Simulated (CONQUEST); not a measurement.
# SiO2 (P1) in CONQUEST: convergence with k mesh

Aim: find how far k mesh must go before the results for SiO2 settle, at PBEsol. This setting moves, with any that are tied to it; all else stays.

Program: CONQUEST 1.3. These are calculated values, not measurements. Logs are shortened: lines on timing, memory, paths and dates and some standing lists are left out, and cuts for length are marked.

## (1) The cell of the first run

The typed cell holds 12 atoms: a = 4.955 Å, b = 4.955 Å, c = 7.311 Å, α = 90.00°, β = 90.00°, γ = 90.00°.

The cell comes from a database or a generator and needn't be the stable form of this composition.

The cell isn't the ideal one: atoms moved at random.

## (2) With k mesh 1 × 1 × 1

The input, Conquest_input:

```
IO.Title SiO2
IO.Coordinates coords.dat
IO.FractionalAtomicCoords T
IO.Iprint 2
IO.Iprint_init 1
General.NumberOfSpecies 2
General.PseudopotentialType hamann
AtomMove.TypeOfRun static
AtomMove.FullStress T
Grid.GridCutoff 150
DM.SolutionMethod diagon
Diag.MPMesh T
Diag.GammaCentred T
Diag.MPMeshX 1
Diag.MPMeshY 1
Diag.MPMeshZ 1
Diag.kT 0.00183747
minE.SCTolerance 1e-6
SC.MaxIters 100
IO.AtomChargeOutput T
%block ChemicalSpeciesLabel
1 28.090 Si
2 16.000 O
%endblock
```

The input, coords.dat:

```
    9.3628010105     0.0000000000     0.0000000000
    0.0000000000     9.3628010105     0.0000000000
    0.0000000000     0.0000000000    13.8164348981
12
  0.0036885000   0.4999495000   0.2462275000 1 T T T
  0.5036885000   0.9999495000   0.7462275000 1 T T T
  0.4996675000   0.5097715000   0.4954645000 1 T T T
  0.9996675000   0.0097715000   0.9954645000 1 T T T
  0.4088055000   0.2481375000   0.6265575000 2 T T T
  0.9088055000   0.7481375000   0.1265575000 2 T T T
  0.2576645000   0.9100435000   0.8756195000 2 T T T
  0.7576645000   0.4100435000   0.3756195000 2 T T T
  0.2423850000   0.5945380000   0.3726690000 2 T T T
  0.7423850000   0.0945380000   0.8726690000 2 T T T
  0.0972980000   0.2550750000   0.1269920000 2 T T T
  0.5972980000   0.7550750000   0.6269920000 2 T T T
```

Potentials or basis: PseudoDojo NC PBEsol, DZP, grid cutoff 150 Ha.

The run is started by

```
OMP_NUM_THREADS=1 Conquest
```

Output:

```text
Simulation cell dimensions:     9.3628 a0 x     9.3628 a0 x    13.8164 a0

      Atomic coordinates (a0)
         Atom         X         Y         Z  Species
            1    0.0345    4.6809    3.4020        1
            2    4.7159    9.3623   10.3102        1
            3    4.6783    4.7729    6.8456        1
            4    9.3597    0.0915   13.7538        1
            5    3.8276    2.3233    8.6568        2
            6    8.5090    7.0047    1.7486        2
            7    2.4125    8.5206   12.0979        2
            8    7.0939    3.8392    5.1897        2
            9    2.2694    5.5665    5.1490        2
           10    6.9508    0.8851   12.0572        2
           11    0.9110    2.3882    1.7546        2
           12    5.5924    7.0696    8.6628        2

         Monkhorst-Pack mesh:   1 x   1 x   1 gamma-centred
        This calculation includes non-local pseudopotentials,
         with a maximum core radius of      7.03599865

    Job title: SiO2
    Job to be run: static calculation

    Ground state search:
      Support functions represented with PAO basis
      1:1 PAO to SF mapping
      Non-spin-polarised electrons
      Solving for the K matrix using diagonalisation
      Using Fermi-Dirac smearing

    Integration grid size:     60 x   60 x   80

    Integration grid spacing:  0.156 a0 x 0.156 a0 x 0.173 a0

    Number of species:  2
    --------------------------------------------------------
    |   #  mass (au)  Charge (e)  SF Rad (a0)  NSF  Label  |
    --------------------------------------------------------
    |   1     28.090       4.000        7.254   13  Si     |
    |   2     16.000       6.000        5.181   13  O      |
    --------------------------------------------------------
          SCF tolerance:                 0.00000100
          SCF iterations:               100

    LibXC version:  6. 2. 2
    Using the GGA functional Perdew, Burke & Ernzerhof SOL
    Using the GGA functional Perdew, Burke & Ernzerhof SOL

           radial cut-off to be used is taken to be max PAO cut-off radius for this species:    7.035999

           greatest ang. mom. for making density from PAOs:  2

           radial cut-off to be used is taken to be max PAO cut-off radius for this species:    4.856058

           greatest ang. mom. for making density from PAOs:  2
    Minimum blocs/proc is     4500. Maximum blocs/proc is     4500
    set_atom_dens: In set_atomic_density, electrons :      64.000000000000
 matrix_size & matrix_size_padH =          156         156

    Screened ion int: energy:    -112.492607413596 Ha

    new_SC_potl: Starting.  Tolerance:  0.10000E-05

    PulayMixSC: Starting Pulay mixing, A_up =  0.500 A_dn =  0.500
    PulayMixSC: Spin non-polarised calculation.
          Harris-Foulkes Energy            :      -149.533014574621660 Ha
          (TS=0 as O(N) or entropic contribution is negligible)
          DFT Total Energy                 :      -148.647246939067315 Ha
          Total number of electrons        :        64.000000000001776
    PulayMixSC: Pulay iteration     1 residual:              0.80433E-02
          Harris-Foulkes Energy            :      -149.191790499116422 Ha
          (TS=0 as O(N) or entropic contribution is negligible)
          DFT Total Energy                 :      -149.127580378768528 Ha
          Total number of electrons        :        64.000015461441293
    PulayMixSC: Pulay iteration     2 residual:              0.31353E-02
          Harris-Foulkes Energy            :      -149.166502167613373 Ha
          (TS=0 as O(N) or entropic contribution is negligible)
          DFT Total Energy                 :      -149.165610608752957 Ha
          Total number of electrons        :        64.000024901895998
    PulayMixSC: Pulay iteration     3 residual:              0.98267E-03
          Harris-Foulkes Energy            :      -149.165754891204642 Ha
          (TS=0 as O(N) or entropic contribution is negligible)
          DFT Total Energy                 :      -149.165632485333134 Ha
          Total number of electrons        :        64.000038397502180
    PulayMixSC: Pulay iteration     4 residual:              0.87347E-04
          Harris-Foulkes Energy            :      -149.165711262032289 Ha
          (TS=0 as O(N) or entropic contribution is negligible)
          DFT Total Energy                 :      -149.165704314321971 Ha
          Total number of electrons        :        64.000038372720624
    PulayMixSC: Pulay iteration     5 residual:              0.23142E-04
          Harris-Foulkes Energy            :      -149.165707552888307 Ha
          (TS=0 as O(N) or entropic contribution is negligible)
          DFT Total Energy                 :      -149.165706951797802 Ha
          Total number of electrons        :        64.000038304710202
    PulayMixSC: Pulay iteration     6 residual:              0.70522E-05
          Harris-Foulkes Energy            :      -149.165707304972500 Ha
          (TS=0 as O(N) or entropic contribution is negligible)
          DFT Total Energy                 :      -149.165707299190217 Ha
          Total number of electrons        :        64.000038358932059
    PulayMixSC: Pulay iteration     7 residual:              0.11156E-05
          Harris-Foulkes Energy            :      -149.165707302302195 Ha
          (TS=0 as O(N) or entropic contribution is negligible)
          DFT Total Energy                 :      -149.165707301892724 Ha
          Total number of electrons        :        64.000038361018667
    PulayMixSC: Pulay iteration     8 residual:              0.35958E-06
    PulayMixSC: Reached SCF tolerance of  0.35958E-06 after      8 iterations
      | Number of electrons      =        64.000038
      |* band energy as 2Tr[K.H] =       -36.188345760774482 Ha
      |  screened ion-ion energy =      -112.492607413595564 Ha
      |  Ha correction           =        -5.181226560074013 Ha
      |  XC correction           =         4.696467484801664 Ha
      |* Harris-Foulkes energy   =      -149.165707302302195 Ha
      |* DFT total energy        =      -149.165707301892724 Ha
      |  estimated accuracy      =        -0.000000000409472 Ha

    force: Forces on atoms (Ha/a0)
    force:  Atom   X              Y              Z
    force:     1  -0.0247921593   0.0123501225   0.0093290137
    force:     2  -0.0247921593   0.0123501225   0.0093290137
    force:     3   0.0034310382  -0.0292285146   0.0140049379
    force:     4   0.0034310382  -0.0292285146   0.0140049379
    force:     5  -0.0231442587   0.0425458307  -0.0317261096
    force:     6  -0.0231442587   0.0425458307  -0.0317261096
    force:     7  -0.0216788281  -0.0229075522   0.0105869617
    force:     8  -0.0216788281  -0.0229075522   0.0105869617
    force:     9   0.0384075112   0.0320414044   0.0247760499
    force:    10   0.0384075112   0.0320414044   0.0247760499
    force:    11   0.0281807292  -0.0346724075  -0.0264459029
    force:    12   0.0281807292  -0.0346724075  -0.0264459029

    force: Maximum force :        0.04254583(Ha/a0) on atom         6 in y direction
    force: Force Residual:        0.04506836 Ha/a0
    force: Total stress:         -8.63875803     0.97461873    -2.09991134 GPa
                             0.97461873    -8.29365366    -3.14158784
                            -2.09991134    -3.14158784    -4.04711740
    force: Average pressure:      6.99317636 GPa

    force: Finished force
    get_E_and_F: Change in energy during last step of electronic optimisation:  0.26703E-08

    BIBLIOGRAPHY: Please consider citing the following references in the conquest.bib file

    CONQUEST:         Bowler2002pt, Miyazaki2004, Nakata2020
    Basis:            Bowler2019
    DM:               Bowler:2006xr
    Pseudopotentials: Hamann2013, Bowler2019
    XC references from LibXC:
```

It took 74 s on 1 thread of AMD EPYC 7R43 (Zen 3), shared host; peak memory 1.4 GiB.

Results:

* Free energy: -4059.0057 eV
* Pressure: 7.0 GPa
* Largest force: 2.977 eV/Å
* Band gap on the k mesh: 6.20 eV
* Mulliken charges: Si +0.73, +0.91; O -0.44, -0.43, -0.39 e

## (3) With k mesh 2 × 2 × 1

Edit Conquest_input of step 2 so:

```diff
@@ -13,4 +13,4 @@
 Diag.GammaCentred T
-Diag.MPMeshX 1
-Diag.MPMeshY 1
+Diag.MPMeshX 2
+Diag.MPMeshY 2
 Diag.MPMeshZ 1
```

coords.dat is that of step 2.

Potentials or basis: PseudoDojo NC PBEsol, DZP, grid cutoff 150 Ha.

The run is started by

```
OMP_NUM_THREADS=1 Conquest
```

Run time: 72 s. Hardware: 1 thread of AMD EPYC 7R43 (Zen 3), shared host; peak memory 1.4 GiB.

Results:

- Free energy: -4059.8348 eV
- Pressure: 6.2 GPa
- Largest force: 2.811 eV/Å
- Band gap on the k mesh: 6.24 eV
- Mulliken charges: Si +0.64, +0.81; O -0.39, -0.38, -0.34, -0.35 e

## (4) With k mesh 2 × 2 × 2

Edit Conquest_input of step 3 so:

```diff
@@ -15,3 +15,3 @@
 Diag.MPMeshY 2
-Diag.MPMeshZ 1
+Diag.MPMeshZ 2
 Diag.kT 0.00183747
```

coords.dat is that of step 3.

The run is started by

```
OMP_NUM_THREADS=1 Conquest
```

Run time: 75 s. Hardware: 1 thread of AMD EPYC 7R43 (Zen 3), shared host; peak memory 1.4 GiB.

Results:

| Quantity | Value |
| --- | --- |
| Free energy | -4059.8402 eV |
| Pressure | 6.2 GPa |
| Largest force | 2.812 eV/Å |
| Band gap on the k mesh | 6.24 eV |
| Mulliken charges | Si +0.64, +0.81; O -0.39, -0.38, -0.34, -0.35 e |

## (5) With k mesh 3 × 3 × 2

Edit Conquest_input of step 4 so:

```diff
@@ -13,4 +13,4 @@
 Diag.GammaCentred T
-Diag.MPMeshX 2
-Diag.MPMeshY 2
+Diag.MPMeshX 3
+Diag.MPMeshY 3
 Diag.MPMeshZ 2
```

coords.dat is that of step 4.

The run is started by

```
OMP_NUM_THREADS=1 Conquest
```

Run time: 82 s. Hardware: 1 thread of AMD EPYC 7R43 (Zen 3), shared host; peak memory 1.4 GiB.

What came out:

```yaml
Free_energy: -4059.8307 eV
Pressure: 6.2 GPa
Largest_force: 2.811 eV/Å
Band_gap_on_the_k_mesh: 6.24 eV
Mulliken_charges: Si +0.64, +0.81; O -0.39, -0.38, -0.34, -0.35 e
```

## (6) With k mesh 4 × 4 × 3

Edit Conquest_input of step 5 so:

```diff
@@ -13,5 +13,5 @@
 Diag.GammaCentred T
-Diag.MPMeshX 3
-Diag.MPMeshY 3
-Diag.MPMeshZ 2
+Diag.MPMeshX 4
+Diag.MPMeshY 4
+Diag.MPMeshZ 3
 Diag.kT 0.00183747
```

coords.dat is that of step 5.

Potentials or basis: PseudoDojo NC PBEsol, DZP, grid cutoff 150 Ha.

The run is started by

```
OMP_NUM_THREADS=1 Conquest
```

It took 97 s on 1 thread of AMD EPYC 7R43 (Zen 3), shared host; peak memory 1.4 GiB.

Results (log left out):

```yaml
Free_energy: -4059.8309 eV
Pressure: 6.2 GPa
Largest_force: 2.811 eV/Å
Band_gap_on_the_k_mesh: 6.24 eV
Mulliken_charges: Si +0.64, +0.81; O -0.39, -0.38, -0.34, -0.35 e
```

## (7) With k mesh 5 × 5 × 3

Edit Conquest_input of step 6 so:

```diff
@@ -13,4 +13,4 @@
 Diag.GammaCentred T
-Diag.MPMeshX 4
-Diag.MPMeshY 4
+Diag.MPMeshX 5
+Diag.MPMeshY 5
 Diag.MPMeshZ 3
```

coords.dat is that of step 6.

The run is started by

```
OMP_NUM_THREADS=1 Conquest
```

Run time: 1.8 min. Hardware: 1 thread of AMD EPYC 7R43 (Zen 3), shared host; peak memory 1.3 GiB.

Results (log left out):

```yaml
Free_energy: -4059.8308 eV
Pressure: 6.2 GPa
Largest_force: 2.811 eV/Å
Band_gap_on_the_k_mesh: 6.24 eV
Mulliken_charges: Si +0.64, +0.81; O -0.39, -0.38, -0.34, -0.35 e
```

## (8) With k mesh 6 × 6 × 4

Edit Conquest_input of step 7 so:

```diff
@@ -13,5 +13,5 @@
 Diag.GammaCentred T
-Diag.MPMeshX 5
-Diag.MPMeshY 5
-Diag.MPMeshZ 3
+Diag.MPMeshX 6
+Diag.MPMeshY 6
+Diag.MPMeshZ 4
 Diag.kT 0.00183747
```

coords.dat is that of step 7.

The run is started by

```
OMP_NUM_THREADS=1 Conquest
```

Wall time 2.8 min (1 thread of AMD EPYC 7R43 (Zen 3), shared host); peak memory 1.3 GiB.

It converged, with:

| Property | Result |
| --- | --- |
| Free energy | -4059.8308 eV |
| Pressure | 6.2 GPa |
| Largest force | 2.811 eV/Å |
| Band gap on the k mesh | 6.24 eV |
| Mulliken charges | Si +0.64, +0.81; O -0.39, -0.38, -0.34, -0.35 e |

## (9) With k mesh 7 × 7 × 5

Edit Conquest_input of step 8 so:

```diff
@@ -13,5 +13,5 @@
 Diag.GammaCentred T
-Diag.MPMeshX 6
-Diag.MPMeshY 6
-Diag.MPMeshZ 4
+Diag.MPMeshX 7
+Diag.MPMeshY 7
+Diag.MPMeshZ 5
 Diag.kT 0.00183747
```

coords.dat is that of step 8.

Potentials or basis: PseudoDojo NC PBEsol, DZP, grid cutoff 150 Ha.

The run is started by

```
OMP_NUM_THREADS=1 Conquest
```

Wall time 3 min (1 thread of AMD EPYC 7R43 (Zen 3), shared host); peak memory 1.3 GiB.

It converged, with:

```
Free energy            : -4059.8308 eV
Pressure               : 6.2 GPa
Largest force          : 2.811 eV/Å
Band gap on the k mesh : 6.24 eV
Mulliken charges       : Si +0.64, +0.81; O -0.39, -0.38, -0.34, -0.35 e
```

## (10) With k mesh 8 × 8 × 6

Edit Conquest_input of step 9 so:

```diff
@@ -13,5 +13,5 @@
 Diag.GammaCentred T
-Diag.MPMeshX 7
-Diag.MPMeshY 7
-Diag.MPMeshZ 5
+Diag.MPMeshX 8
+Diag.MPMeshY 8
+Diag.MPMeshZ 6
 Diag.kT 0.00183747
```

coords.dat is that of step 9.

The run is started by

```
OMP_NUM_THREADS=1 Conquest
```

Wall time 5.9 min (1 thread of AMD EPYC 7R43 (Zen 3), shared host); peak memory 1.4 GiB.

The run converged. Its results:

```yaml
Free_energy: -4059.8308 eV
Pressure: 6.2 GPa
Largest_force: 2.811 eV/Å
Band_gap_on_the_k_mesh: 6.24 eV
Mulliken_charges: Si +0.64, +0.81; O -0.39, -0.38, -0.34, -0.35 e
```

## (11) Summary

```csv
k mesh,"energy less the tightest run, at zero smearing (meV/atom)",pressure (GPa),largest force (eV/Å),gap on the mesh (eV),SCF cycles,CPU time (s),peak memory (GiB)
1 × 1 × 1,68.76,6.99,2.977,6.202,8,72,1.4
2 × 2 × 1,-0.33,6.21,2.811,6.243,7,70,1.4
2 × 2 × 2,-0.78,6.18,2.812,6.243,7,74,1.4
3 × 3 × 2,0.01,6.25,2.811,6.243,7,81,1.4
4 × 4 × 3,0.00,6.24,2.811,6.243,7,97,1.4
5 × 5 × 3,0.00,6.24,2.811,6.243,7,110,1.3
6 × 6 × 4,0.00,6.24,2.811,6.243,7,170,1.3
7 × 7 × 5,0.00,6.24,2.811,6.243,7,180,1.3
8 × 8 × 6,0.00,6.24,2.811,6.243,7,350,1.4
```

Against the tightest run, the energy stays within 1 meV/atom from 2 × 2 × 1 on; the pressure stays within 0.1 GPa from 2 × 2 × 1 on; the largest force stays within 0.005 eV/Å from 2 × 2 × 1 on; the gap on the mesh stays within 0.01 eV from 2 × 2 × 1 on. Meshes of other sizes hit other points, so gaps and Fermi surfaces needn't settle smoothly. The tightest run that finished is the yardstick and may itself not be fully converged.

Caveats: the basis of atomic orbitals isn't converged, which shifts pressures, moduli and gaps.
